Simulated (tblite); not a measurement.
## AgI: one setting at a time in tblite

Simulated with tblite 0.8.0. This is a test of settings. The cell began as a measured structure and was relaxed with r2SCAN in plane waves (unnamed code). All runs are without spin polarisation.

Space group F-43m (No. 216), cubic; a = 6.577 Å in the conventional setting, 35.57 Å³ an atom. Ag has 4 I at 2.85 Å; I has 4 Ag at 2.85 Å.


```python
import json
from ase import Atoms
from ase.build import make_supercell
from ase.units import Bohr, GPa, Hartree
from tblite.interface import Calculator

atoms = Atoms(['Ag', 'I'],
              cell=[[0.0, 3.2886328, 3.2886328], [3.2886328, 0.0, 3.2886328], [3.2886328, 3.2886328, 0.0]],
              scaled_positions=[[0.0, 0.0, 0.0], [0.25, 0.25, 0.25]],
              pbc=True)
cluster = make_supercell(atoms, [[-2, 2, 2], [-2, -2, 2], [2, -2, 2]])
calc = Calculator('GFN1-xTB', cluster.numbers, cluster.positions / Bohr, lattice=cluster.cell[:] / Bohr, periodic=cluster.pbc)
calc.set('temperature', 0.02 / Hartree)
calc.set('max-iter', 150)
res = calc.singlepoint()
levels = res.get('orbital-energies') * Hartree
nv = round(res.get('orbital-occupations').sum() / 2)
cells = len(cluster) // len(atoms)
out = {'energy_per_cell': res.get('energy') * Hartree / cells, 'homo': levels[nv - 1], 'lumo': levels[nv],
       'stress': (-res.get('virial') * Hartree / cluster.get_volume() / GPa).tolist(), 'charges': res.get('charges')[:len(atoms)].tolist(), 'electrons': 2 * nv / cells}
json.dump(out, open('results.json', 'w'))
for key, value in out.items():
    print(key, value)
```

Command: `python run.py`. It took 2.5 s on 1 thread of Arm Neoverse V1, on a shared host, peak memory 0.13 GiB.

It converged with a gap of 2.66 eV and a pressure of 0.56 GPa (positive in compression). xTB was fitted to molecules, so gaps, charges and pressures of solids can be far off.

Each further run moved one setting: mixer-damping (damping of the charge mixer); accuracy (scale of the thresholds); temperature (electronic temperature in eV); cluster (size of the cluster in conventional cells). Changes are from the base run, which isn't itself converged in every setting; energies of another Hamiltonian, functional, basis or charge aren't compared, and those at a high electronic temperature are mostly its entropy term.

| setting | how it ended | gap change (eV) | energy change (meV/atom) | pressure change (GPa) | time (s) |
| --- | --- | --- | --- | --- | --- |
| mixer-damping = 0.7 | converged | 0.00 | 0.0 | 0.00 | 2.7 |
| accuracy = 0.01 | converged | 0.00 | 0.0 | 0.00 | 2.8 |
| temperature = 0.001 | converged | 0.00 | 0.0 | 0.00 | 2.5 |
| mixer-damping = 1.0 (poor on purpose) | converged | 0.00 | 0.0 | 0.00 | 3 |
| cluster = 1x1x1 (poor on purpose) | converged | -0.18 | 195.1 | 2.92 | 0.81 |

mixer-damping = 0.7 changes nothing that matters here. accuracy = 0.01 changes nothing that matters here. temperature = 0.001 changes nothing that matters here. mixer-damping = 1.0 changes nothing that matters here.

No spin-orbit coupling is included; it can move band edges with weight on the heavy atoms by tenths of an eV.
